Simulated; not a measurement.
Working through a dry run that shows the plan of LiH2N, space group Pnma

Computed with the Python package of the program (0.2.0).

The cells in order, each with its output:

In [1]:
```python
import dft as az
from ase import Atoms
```

In [2]:
```python
config = {
    "functional": "LDA",
    "cutoff_ev": 420,
    "kmesh": (4, 5, 4),
    "occupations": "fermi_dirac",
    "sigma": 0.05,
}
```

In [3]:
```python
atoms = Atoms(
    ["Li", "Li", "Li", "Li", "H", "H", "H", "H", "H", "H", "H", "H", "N", "N", "N", "N"],
    scaled_positions=[
        [0.587484, 0.25, 0.856005],
        [0.087484, 0.25, 0.643995],
        [0.412516, 0.75, 0.143995],
        [0.912516, 0.75, 0.356005],
        [0.207046, 0.25, 0.204002],
        [0.707046, 0.25, 0.295998],
        [0.792954, 0.75, 0.795998],
        [0.292954, 0.75, 0.704002],
        [0.0, 0.0, 0.0],
        [0.5, 0.5, 0.5],
        [0.0, 0.5, 0.0],
        [0.5, 0.0, 0.5],
        [0.197965, 0.25, 0.01614],
        [0.697965, 0.25, 0.48386],
        [0.802035, 0.75, 0.98386],
        [0.302035, 0.75, 0.51614],
    ],
    cell=[
        [4.932714, 0.0, 0.0],
        [0.0, 3.682434, 0.0],
        [0.0, 0.0, 5.518688],
    ],
    pbc=True,
)
crystal = az.Crystal.from_ase(atoms)
```

In [4]:
```python
[site.symbol for site in crystal.resolved().sites]
```
Out [4]:
```text
['Li', 'Li', 'Li', 'Li', 'H', 'H', 'H', 'H', 'H', 'H', 'H', 'H', 'N', 'N', 'N', 'N']
```

In [5]:
```python
setup = (
    crystal.calculation()
    .functional(config["functional"])
    .basis(config["cutoff_ev"])
    .kpoints(*config["kmesh"])
    .occupations(config["occupations"], width=config["sigma"])
)
session = setup.session()
print("features:", ", ".join(session.active_features))
print("SCF threshold (eV):", session.dr2_threshold)
planned = session.plan(dry_run=True)
told = planned.describe()
for name in ("ecut_ev", "ecutrho_ev", "n_bands", "nominal_top_band", "n_pw_range", "fft_dense", "fft_smooth", "n_sym_ops", "cell_volume_ang3"):
    print(f"{name:18s} {told[name]}")
print("irreducible k-points and weights")
for k, weight in zip(told.kpoints_frac, told.kweights):
    print(f"  {k[0]:8.4f} {k[1]:8.4f} {k[2]:8.4f}  {weight:.5f}")
```
```text
features: AnyPaw, Paw, LdaXc, FractionalOccupations
SCF threshold (eV): 1e-07
ecut_ev            420.0
ecutrho_ev         1680.0
n_bands            36
nominal_top_band   20
n_pw_range         [1946, 1974]
fft_dense          [36, 25, 40]
fft_smooth         [36, 25, 40]
n_sym_ops          8
cell_volume_ang3   100.24362179264094
irreducible k-points and weights
    0.0000   0.0000   0.0000  0.01250
    0.0000   0.0000   0.2500  0.02500
    0.0000   0.0000  -0.5000  0.01250
    0.0000   0.2000   0.0000  0.02500
    0.0000   0.2000   0.2500  0.05000
    0.0000   0.2000  -0.5000  0.02500
    0.0000   0.4000   0.0000  0.02500
    0.0000   0.4000   0.2500  0.05000
    0.0000   0.4000  -0.5000  0.02500
    0.2500   0.0000   0.0000  0.02500
    0.2500   0.0000   0.2500  0.05000
    0.2500   0.0000  -0.5000  0.02500
    0.2500   0.2000   0.0000  0.05000
    0.2500   0.2000   0.2500  0.10000
    0.2500   0.2000  -0.5000  0.05000
    0.2500   0.4000   0.0000  0.05000
    0.2500   0.4000   0.2500  0.10000
    0.2500   0.4000  -0.5000  0.05000
   -0.5000   0.0000   0.0000  0.01250
   -0.5000   0.0000   0.2500  0.02500
   -0.5000   0.0000  -0.5000  0.01250
   -0.5000   0.2000   0.0000  0.02500
   -0.5000   0.2000   0.2500  0.05000
   -0.5000   0.2000  -0.5000  0.02500
   -0.5000   0.4000   0.0000  0.02500
   -0.5000   0.4000   0.2500  0.05000
   -0.5000   0.4000  -0.5000  0.02500
```

The structure comes from a database and needn't be a stable phase.

Cost: the run behind this (16 atoms in its input) needed 0.6 s of wall time on one thread of Arm Neoverse V1. The host was shared, so the time is rough. The program was a development build.
